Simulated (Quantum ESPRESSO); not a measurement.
# NbH2 (Fm-3m) in Quantum ESPRESSO: reference runs, part 2 of 2

Quantum ESPRESSO 7.5.

## (3) Single point, PBE (atoms moved at random, drawn with an rms of 0.05 Å)

pw.in reads:

```
&CONTROL
  calculation = 'scf'
  prefix = 'pwscf'
  outdir = './tmp'
  pseudo_dir = './pseudo'
  tprnfor = .true.
  tstress = .true.
  disk_io = 'nowf'
/
&SYSTEM
  ibrav = 0
  nat = 3
  ntyp = 2
  ecutwfc = 60
  ecutrho = 480
  nbnd = 13
  occupations = 'smearing'
  smearing = 'fd'
  degauss = 0.00367493
/
&ELECTRONS
  conv_thr = 6d-10
  electron_maxstep = 120
  mixing_beta = 0.5
/
ATOMIC_SPECIES
Nb    92.9064 Nb.pbe-spn-kjpaw_psl.0.3.0.UPF
H      1.0080 H.pbe-rrkjus_psl.1.0.0.UPF
CELL_PARAMETERS angstrom
   0.0000000000    2.2815000000    2.2815000000
   2.2815000000    0.0000000000    2.2815000000
   2.2815000000    2.2815000000    0.0000000000
ATOMIC_POSITIONS crystal
Nb     0.0167670000   -0.0073290000    0.0033760000
H      0.7573930000    0.7398350000    0.7494910000
H      0.2446520000    0.2526080000    0.2453520000
K_POINTS automatic
10 10 10 0 0 0
```

Potentials or basis: SSSP 1.3 efficiency PBE.

Command:

```console
OMP_NUM_THREADS=1 pw.x -in pw.in > pw.out
```

pw.out:

```text
This program is part of the open-source Quantum ESPRESSO suite
     for quantum simulation of materials; please cite
         "P. Giannozzi et al., J. Phys.:Condens. Matter 21 395502 (2009);
         "P. Giannozzi et al., J. Phys.:Condens. Matter 29 465901 (2017);
         "P. Giannozzi et al., J. Chem. Phys. 152 154105 (2020);
     in publications or presentations arising from this work. More details at

     file Nb.pbe-spn-kjpaw_psl.0.3.0.UPF: wavefunction(s)  4S 4P renormalized

     G-vector sticks info
     --------------------
     sticks:   dense  smooth     PW     G-vecs:    dense   smooth      PW
     Sum        1237     613    199                28571    10081    1807

     Using Slab Decomposition

     bravais-lattice index     =            0
     lattice parameter (alat)  =       6.0973  a.u.
     unit-cell volume          =     160.2832 (a.u.)^3
     number of atoms/cell      =            3
[... 82 lines left out ...]
     estimated scf accuracy    <       0.25869499 Ry
[... 43 lines left out ...]
     iteration #  8     ecut=    60.00 Ry     beta= 0.50
     Davidson diagonalization with overlap
     ethr =  1.72E-10,  avg # of iterations =  2.1

     End of self-consistent calculation

     Number of k-points >= 100: set verbosity='high' to print the bands.

     the Fermi energy is    15.2565 ev

!    total energy              =    -336.65468999 Ry
     estimated scf accuracy    <          3.7E-10 Ry
     smearing contrib. (-TS)   =      -0.00038702 Ry
     internal energy E=F+TS    =    -336.65430297 Ry

     The total energy is F=E-TS. E is the sum of the following terms:
     one-electron contribution =     -19.35228679 Ry
     hartree contribution      =      17.61057111 Ry
     xc contribution           =     -30.42250907 Ry
     ewald contribution        =     -96.00269651 Ry
     one-center paw contrib.   =    -208.48738171 Ry

     convergence has been achieved in   8 iterations

     Forces acting on atoms (cartesian axes, Ry/au):

     atom    1 type  1   force =    -0.00245459   -0.01544989   -0.00848698
     atom    2 type  2   force =     0.00261667    0.00316089    0.00419841
     atom    3 type  2   force =    -0.00016208    0.01228901    0.00428857

     Total force =     0.022818     Total SCF correction =     0.000002

     Computing stress (Cartesian axis) and pressure

          total   stress  (Ry/bohr**3)                   (kbar)     P=       -2.06
  -0.00000675   0.00000053   0.00008781           -0.99        0.08       12.92
   0.00000053  -0.00002409  -0.00003005            0.08       -3.54       -4.42
   0.00008781  -0.00003005  -0.00001118           12.92       -4.42       -1.65

=------------------------------------------------------------------------------=
   JOB DONE.
=------------------------------------------------------------------------------=
```

Run time: 70 s. Hardware: 1 thread of Arm Neoverse V2, shared host; peak memory 0.26 GiB.

Results:

```
Free energy            : -4580.4204 eV
Pressure               : -0.2 GPa
Largest force          : 0.458 eV/Å
Band gap on the k mesh : none (metal or under the smearing width)
```

Forces on the atoms (eV/Å):
```
Nb  -0.063 -0.397 -0.218
H    0.067  0.081  0.108
H   -0.004  0.316  0.110
```

## (4) Single point, PBE, 7.44 Å³/atom

pw.in reads:

```
&CONTROL
  calculation = 'scf'
  prefix = 'pwscf'
  outdir = './tmp'
  pseudo_dir = './pseudo'
  tprnfor = .true.
  tstress = .true.
  disk_io = 'nowf'
/
&SYSTEM
  ibrav = 0
  nat = 3
  ntyp = 2
  ecutwfc = 60
  ecutrho = 480
  nbnd = 13
  occupations = 'smearing'
  smearing = 'fd'
  degauss = 0.00367493
/
&ELECTRONS
  conv_thr = 6d-10
  electron_maxstep = 120
  mixing_beta = 0.5
/
ATOMIC_SPECIES
Nb    92.9064 Nb.pbe-spn-kjpaw_psl.0.3.0.UPF
H      1.0080 H.pbe-rrkjus_psl.1.0.0.UPF
CELL_PARAMETERS angstrom
   0.0000000000    2.2349257070    2.2349257070
   2.2349257070    0.0000000000    2.2349257070
   2.2349257070    2.2349257070    0.0000000000
ATOMIC_POSITIONS crystal
Nb     0.0000000000    0.0000000000    0.0000000000
H      0.7500000000    0.7500000000    0.7500000000
H      0.2500000000    0.2500000000    0.2500000000
K_POINTS automatic
10 10 10 0 0 0
```

Command:

```console
OMP_NUM_THREADS=1 pw.x -in pw.in > pw.out
```

It took 11 s on 1 thread of Arm Neoverse V2, shared host; peak memory 0.13 GiB.

The run converged. Its results:

```yaml
Free_energy: -4580.3862 eV
Pressure: 12.0 GPa
Band_gap_on_the_k_mesh: none (metal or under the smearing width)
```

## (5) Single point, PBE, 7.60 Å³/atom

Changes to pw.in since step 4:

```diff
@@ -29,5 +29,5 @@
 CELL_PARAMETERS angstrom
-   0.0000000000    2.2349257070    2.2349257070
-   2.2349257070    0.0000000000    2.2349257070
-   2.2349257070    2.2349257070    0.0000000000
+   0.0000000000    2.2506651390    2.2506651390
+   2.2506651390    0.0000000000    2.2506651390
+   2.2506651390    2.2506651390    0.0000000000
 ATOMIC_POSITIONS crystal
```

Command:

```console
OMP_NUM_THREADS=1 pw.x -in pw.in > pw.out
```

Run time: 11 s. Hardware: 1 thread of Arm Neoverse V2, shared host; peak memory 0.13 GiB.

Results (log left out):

| Property | Result |
| --- | --- |
| Free energy | -4580.4154 eV |
| Pressure | 7.4 GPa |
| Band gap on the k mesh | none (metal or under the smearing width) |

## (6) Single point, PBE, 7.76 Å³/atom

Changes to pw.in since step 5:

```diff
@@ -29,5 +29,5 @@
 CELL_PARAMETERS angstrom
-   0.0000000000    2.2506651390    2.2506651390
-   2.2506651390    0.0000000000    2.2506651390
-   2.2506651390    2.2506651390    0.0000000000
+   0.0000000000    2.2661874581    2.2661874581
+   2.2661874581    0.0000000000    2.2661874581
+   2.2661874581    2.2661874581    0.0000000000
 ATOMIC_POSITIONS crystal
```

Potentials or basis: SSSP 1.3 efficiency PBE.

Command:

```console
OMP_NUM_THREADS=1 pw.x -in pw.in > pw.out
```

It took 11 s on 1 thread of Arm Neoverse V2, shared host; peak memory 0.14 GiB.

Results (log left out):

| Property | Result |
| --- | --- |
| Free energy | -4580.4316 eV |
| Pressure | 3.3 GPa |
| Band gap on the k mesh | none (metal or under the smearing width) |

## (7) Single point, PBE, 7.92 Å³/atom

Changes to pw.in since step 6:

```diff
@@ -29,5 +29,5 @@
 CELL_PARAMETERS angstrom
-   0.0000000000    2.2661874581    2.2661874581
-   2.2661874581    0.0000000000    2.2661874581
-   2.2661874581    2.2661874581    0.0000000000
+   0.0000000000    2.2815000000    2.2815000000
+   2.2815000000    0.0000000000    2.2815000000
+   2.2815000000    2.2815000000    0.0000000000
 ATOMIC_POSITIONS crystal
```

Command:

```console
OMP_NUM_THREADS=1 pw.x -in pw.in > pw.out
```

Run time: 11 s. Hardware: 1 thread of Arm Neoverse V2, shared host; peak memory 0.14 GiB.

The run converged. Its results:

* Free energy: -4580.4362 eV
* Pressure: -0.5 GPa
* Band gap on the k mesh: none (metal or under the smearing width)

## (8) Single point, PBE, 8.08 Å³/atom

Changes to pw.in since step 7:

```diff
@@ -29,5 +29,5 @@
 CELL_PARAMETERS angstrom
-   0.0000000000    2.2815000000    2.2815000000
-   2.2815000000    0.0000000000    2.2815000000
-   2.2815000000    2.2815000000    0.0000000000
+   0.0000000000    2.2966097119    2.2966097119
+   2.2966097119    0.0000000000    2.2966097119
+   2.2966097119    2.2966097119    0.0000000000
 ATOMIC_POSITIONS crystal
```

Command:

```console
OMP_NUM_THREADS=1 pw.x -in pw.in > pw.out
```

Wall time 11 s (1 thread of Arm Neoverse V2, shared host); peak memory 0.14 GiB.

It converged, with:

```yaml
Free_energy: -4580.4301 eV
Pressure: -3.8 GPa
Band_gap_on_the_k_mesh: none (metal or under the smearing width)
```

## (9) Single point, PBE, 8.23 Å³/atom

Changes to pw.in since step 8:

```diff
@@ -29,5 +29,5 @@
 CELL_PARAMETERS angstrom
-   0.0000000000    2.2966097119    2.2966097119
-   2.2966097119    0.0000000000    2.2966097119
-   2.2966097119    2.2966097119    0.0000000000
+   0.0000000000    2.3115231798    2.3115231798
+   2.3115231798    0.0000000000    2.3115231798
+   2.3115231798    2.3115231798    0.0000000000
 ATOMIC_POSITIONS crystal
```

Potentials or basis: SSSP 1.3 efficiency PBE.

Command:

```console
OMP_NUM_THREADS=1 pw.x -in pw.in > pw.out
```

Run time: 11 s. Hardware: 1 thread of Arm Neoverse V2, shared host; peak memory 0.14 GiB.

The run converged. Its results:

| Quantity | Value |
| --- | --- |
| Free energy | -4580.4146 eV |
| Pressure | -6.9 GPa |
| Band gap on the k mesh | none (metal or under the smearing width) |

## (10) Single point, PBE, 8.39 Å³/atom

Changes to pw.in since step 9:

```diff
@@ -29,5 +29,5 @@
 CELL_PARAMETERS angstrom
-   0.0000000000    2.3115231798    2.3115231798
-   2.3115231798    0.0000000000    2.3115231798
-   2.3115231798    2.3115231798    0.0000000000
+   0.0000000000    2.3262466544    2.3262466544
+   2.3262466544    0.0000000000    2.3262466544
+   2.3262466544    2.3262466544    0.0000000000
 ATOMIC_POSITIONS crystal
```

Command:

```console
OMP_NUM_THREADS=1 pw.x -in pw.in > pw.out
```

Wall time 11 s (1 thread of Arm Neoverse V2, shared host); peak memory 0.14 GiB.

It converged, with:

```yaml
Free_energy: -4580.3904 eV
Pressure: -9.6 GPa
Band_gap_on_the_k_mesh: none (metal or under the smearing width)
```

## (11) Equation of state, PBE

Potentials or basis: SSSP 1.3 efficiency PBE.

No new run: the results of the series are fitted here.

What came out:

```yaml
Equilibrium_volume: 7.90 Å³/atom
Bulk_modulus: 179 GPa
Pressure_derivative_of_the_bulk_modulus: 4.1
```

Energy against volume, from the lowest point:
```csv
volume (Å³/atom),energy (meV/atom)
7.442,16.64
7.600,6.91
7.759,1.51
7.917,0.00
8.076,2.01
8.234,7.20
8.392,15.25
```

## (12) Overview

```csv
task,cell,gap on the mesh (eV),pressure (GPa)
single point,as given,none,-0.5
single point,"atoms moved at random, drawn with an rms of 0.05 Å",none,-0.2
equation of state,as given,-,-
```

Alike in all rows: level PBE; potentials or basis SSSP 1.3 efficiency PBE; no spin polarisation; k mesh 10 × 10 × 10; cutoff (eV) 816; smearing fermi-dirac 0.05 eV.

Total energies depend on the potentials used, so only differences within one code and one set of settings carry meaning.
